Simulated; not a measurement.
**Calculated ²⁷Al NMR of the central transition for AlH₃**

Cell: a structure deposited in the COD whose atoms were relaxed with PBE, the cell held.

```cif
data_AlH3
_symmetry_space_group_name_H-M 'Pnnm'
_symmetry_Int_Tables_number 58
_cell_length_a 5.3806
_cell_length_b 7.3555
_cell_length_c 5.7751
_cell_angle_alpha 90.000
_cell_angle_beta 90.000
_cell_angle_gamma 90.000
loop_
_atom_site_label
_atom_site_type_symbol
_atom_site_symmetry_multiplicity
_atom_site_Wyckoff_symbol
_atom_site_fract_x
_atom_site_fract_y
_atom_site_fract_z
Al1 Al 2 b 0.0000 0.0000 0.5000
Al3 Al 4 g 0.7889 0.0865 0.0000
H7 H 2 d 0.0000 0.5000 0.5000
H9 H 8 h 0.7966 0.0861 0.2988
H17 H 4 g 0.1009 0.1394 0.0000
H21 H 4 g 0.6787 0.3025 0.0000
```

One atom of each set is listed.

The numbers come from a DFT calculation (PBE, plane waves and PAW, scalar-relativistic, 420 eV cutoff, Γ-centred 5×4×5 k-points, Fermi–Dirac smearing 0.02 eV).

²⁷Al has I = 5/2 and Q = 146.6 mb (Pyykkö 2018); at 16.4 T its Larmor frequency is ν₀ = 182.1 MHz. Only the quadrupole interaction is simulated: positions count from each site's isotropic chemical shift, and J coupling is left out, as are shift anisotropy and dipolar coupling, which fast spinning averages.

Simulated pattern of one Al site (fast magic-angle spinning, Gaussian broadening 0.02 kHz):

(offset (kHz), height): (-0.9700, 0), (-0.9409, 1), (-0.9118, 5), (-0.8827, 5), (-0.8535, 5), (-0.8244, 5), (-0.7953, 5), (-0.7662, 6), (-0.7370, 6), (-0.7079, 6), (-0.6788, 6), (-0.6497, 6), (-0.6205, 8), (-0.5914, 49), (-0.5623, 80), (-0.5331, 53), (-0.5040, 44), (-0.4749, 40), (-0.4458, 38), (-0.4166, 36), (-0.3875, 36), (-0.3584, 36), (-0.3293, 37), (-0.3001, 38), (-0.2710, 41), (-0.2419, 44), (-0.2128, 51), (-0.1836, 64), (-0.1545, 100), (-0.1254, 64), (-0.0962, 3), (-0.0671, 0)

**Question.** Which |C_Q| and η does the pattern imply?

**Answer.** The pattern spans 0.815 kHz before broadening and its centre of gravity is at -0.373 kHz, which fixes P_Q; the places of the horns and steps fix η. That gives P_Q = 3.36 MHz, |C_Q| = 3.36 MHz and η = 0.06, the values that the calculation gives site Al1 (6 H at 1.72–1.74 Å). The other sites have |C_Q| = 2.67 MHz. The sign of C_Q can't be read from the pattern.

Time and hardware: the run behind this (24 atoms in its input) needed 38 s (wall time) on one thread of Intel Xeon Platinum 8488C (Sapphire Rapids), with a peak memory of 0.6 GiB. Launch command: `dft run input.yaml --threads 1 --pin off --max-ram 3072MiB --backend cpu --events-out ev --progress --plain --runs-dir out`. The host was shared, and the program was a development build.
